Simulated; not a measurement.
GdPd3:

```
Gd Pd
1.0
     4.08000    0.00000    0.00000
     0.00000    4.08000    0.00000
     0.00000    0.00000    4.08000
Gd Pd
1 3
Direct
  0.00000 0.00000 0.00000
  0.50000 0.50000 0.00000
  0.50000 0.00000 0.50000
  0.00000 0.50000 0.50000
```

Base run:

| Item | Value |
| --- | --- |
| Program | unnamed code |
| Functional | revPBE |
| Potentials or basis | built-in PAW |
| Cutoff | 420 eV (not typed: the program's choice for these potentials) |
| k mesh | 7 × 7 × 7 |
| Occupations | fermi-dirac, width 0.05 eV |
| Spin | collinear spin, ferromagnetic start |
| Starting moments | [7.0, 0.0, 0.0, 0.0] μB |

Its results: band gap on the k mesh none (metal or under the smearing width); pressure 9.6 GPa; net moment 7.04 μB per cell; site moments Gd +6.93; Pd +0.01 μB.

**Question.** The run is repeated on the same cell with these changes: functional from revPBE to BLYP. What comes out?

**Answer.** Band gap on the k mesh none (metal or under the smearing width); pressure 15.0 GPa; net moment 7.02 μB per cell; site moments Gd +6.91; Pd +0.01 μB.

Caveats: spin-orbit coupling is left out, which moves the levels of the heavy elements; without U or exact exchange the f levels are misplaced, which can shift volumes; the PAW data sets come from PBE, with cores solved anew for the run's functional, which leaves a small shift of forces and pressure.

Wall times with 4 atoms in the input: revPBE band structure, 7.2 s; BLYP band structure, 7.4 s. They ran on 2 threads of Intel Xeon 6975P-C (Granite Rapids). Launch command: `dft run input.yaml --threads 2 --pin off --max-ram 5632MiB --backend cpu --events-out ev --progress --plain --runs-dir out`. The times give a sense of scale, and aren't a controlled comparison. The hosts were shared, and the program was a development build.
